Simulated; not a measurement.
**A run on CaGe2 that went wrong**

The input below was meant for crystalline CaGe2, with PBE, plane waves and PAW.

```yaml
crystal:
  lattice:
    - [1.9876862757, 1.1475912063, 5.24761059]
    - [-1.9876862757, 1.1475912063, 5.24761059]
    - [0.0, -2.2951824126, 5.24761059]
  atoms:
    - { symbol: Ca, position: [0.0, 0.0, 0.0] }
    - { symbol: Ge, position: [0.798524, 0.798524, 0.798524] }
    - { symbol: Ge, position: [0.201476, 0.201476, 0.201476] }
basis:
  ecutwfc: 420
kpoints:
  mp_grid: { grid: [12, 12, 12] }
hamiltonian:
  xc: pbe
scf:
  occupations: { method: gaussian, width: 0.1 }
  max_iter: 2
  convergence: { accept_max_iter: true }
  initial_density: { chi_scale: 0, normalization: atom }
output:
  forces: true
  stress: true
  eigenvalues: true
```

From the log (HF is the Harris–Foulkes energy, dr2 the density residual in eV):

```text
Warning: output.stress: scf.convergence.accept_max_iter lets an SCF close with its threshold on dr2 unmet. What such a close leaves in the stress no threshold then bounds, and a free energy that looks settled does not show it. To mend it, remove scf.convergence.accept_max_iter
basis.fft_grid_basis auto: the FFT boxes are laid along the combinations [[1, 0, -1], [0, 1, -1], [0, 0, 1]] of the cell's own vectors, 3.975, 3.975 and 5.728 Å long. The dense box has 27×27×40 points. Along the cell's own vectors, as sized, it would have 40×40×40, 2.19 times as many. Of the 12 symmetry operations that the crystal satisfies within crystal.symmetry.tolerance (time reversal apart …
Pseudopotential: Ca, paw, valence charge 10, recommended cutoff 420 eV (normal)
Pseudopotential: Ge, paw, valence charge 14, recommended cutoff 420 eV (normal)
Crystal: 3 atoms, lattice volume = 71.820 Å³
Basis set: ecut = 420 eV, 1433 PW (Γ), FFT grids on a1−a3, a2−a3, a3, exchange–correlation on 54×54×80 points (8 copies of the dense FFT grid, shifted against one another)
Bands: 23, of which v1, the nominal top of the filled ones, is band 19 counted from 1 (18 counted from 0)
Symmetry: 12 space group operations
Space group: R-3m (ITA 166), of the structure as read, at distance tolerance 4.2e-5 Å
k-points: 189 of 1728
Initial density: superposition of atomic densities
SCF iter   1: HF=-10408.358522 eV  Δρ=2.60e-2  dr2=5.42e-1
SCF iter   2: F=-10408.259933 eV  HF=-10408.326349 eV  Δρ=1.75e-2  dr2=2.87e-1
stopped at the declared iteration budget: scf.max_iter = 2 spent with dr2 = 2.9e-1 eV against the standard gate 1.0e-7 eV (scf.convergence.accept_max_iter; the run is reported unconverged — every observable carries the unconverged density's error)
SCF 1 stopped at its iteration budget after 2 iterations (unconverged): F = -10408.259933 eV  dr2 = 2.87e-1
SCF stopped at the declared iteration budget after 2 iterations (unconverged)
Free energy (F): -10408.259933 eV
E sigma→0 (E₀):  -10408.258436 eV
Entropy (-TS):   -0.002993 eV (-0.998 meV/atom)
Fermi energy:    8.690571 eV
--- Forces (eV/Å), atoms counted from 1 ---
  atom   1  Ca    -0.00000000     0.00000000     0.00000000
  atom   2  Ge    -0.00000000     0.00000000    -0.10315643
  atom   3  Ge     0.00000000    -0.00000000     0.10315643
--- Stress (GPa, compression-positive) ---
        1.668004      -0.000000      -0.000000
       -0.000000       1.668004      -0.000000
       -0.000000      -0.000000       1.668786
  P = ⅓ Tr σ = 1.6683 GPa (16.683 kbar)
```

Question: Name the fault and the cure.

Answer: The fault is an unconverged density accepted at the iteration limit. The numbers come from a density that isn't self-consistent. The cure is a higher limit and no acceptance.

Mended input, as a difference (which also takes the starting density of the reference run):

```diff
 scf:
-  max_iter: 2
-  convergence: { accept_max_iter: true }
-  initial_density: { chi_scale: 0, normalization: atom }
```

The mended run converges, with no gap, a pressure of 1.28 GPa.

Of two timed runs behind this (inputs of 3 atoms; 1 unconverged or failed), the shorter lasted 9.9 s of wall time and the longer 13 s, on 2 threads (processor not recorded). The program was a development build.
